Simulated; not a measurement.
Input of a run:

input.yaml

```yaml
crystal:
  lattice:
    - [0.0, 2.27316204, 6.80817098]
    - [1.60428321, 0.0, 6.80817098]
    - [1.60428321, 2.27316204, 0.0]
  atoms:
    - { symbol: W, position: [0.66307042, 0.66307042, 0.33692958] }
    - { symbol: Mo, position: [0.00325105, 0.00325105, 0.99674895] }
    - { symbol: Nb, position: [0.33367754, 0.33367754, 0.66632246] }
hamiltonian:
  xc: pbesol
  pseudopotentials: { kind: paw }
kpoints:
  mp_grid: { grid: [10, 10, 10] }
scf:
  occupations: { method: fermi_dirac, width: 0.05 }
output:
  forces: true
  stress: true
  eigenvalues: true
relax:
  f_tol: 0.01
  max_steps: 40
  cell: { stress_tol: 0.05, p_target: 5.0 }
```

Potentials or basis: built-in PAW.

Command:

```bash
$ dft run input.yaml --threads 2 --pin off --max-ram 5632MiB --backend cpu --events-out ev --progress --plain --runs-dir out
```

**Question.** What does it give for the relaxed volume?

**Answer.** 15.77 Å³/atom.

**Question.** Estimate the relaxed cell.

**Answer.** a = 7.065 Å, b = 6.885 Å, c = 2.738 Å, α = 82.40°, β = 75.01°, γ = 22.59°.

**Question.** What does it give for the space group after relaxing (to 0.05 Å)?

**Answer.** Fmm2 (No. 42).

Final structure:
```
W Mo Nb
1.0
     0.00000    2.23671    6.70200
     1.57838    0.00000    6.70200
     1.57838    2.23671    0.00000
W Mo Nb
1 1 1
Direct
  0.66403 0.66403 0.33597
  0.00217 0.00217 0.99783
  0.33380 0.33380 0.66620
```

Caveat: the PAW data sets come from PBE, with cores solved anew for the run's functional, which leaves a small shift of forces and pressure. Spin-orbit coupling is left out, which matters for the levels of W.

The PBEsol cell relaxation behind this (3 atoms in its input) needed 74 s of wall time on 2 threads of Intel Xeon Platinum 8259CL (Skylake/Cascade Lake), with a peak memory of 0.61 GiB. The host was shared, so the time is rough. The program was a development build.
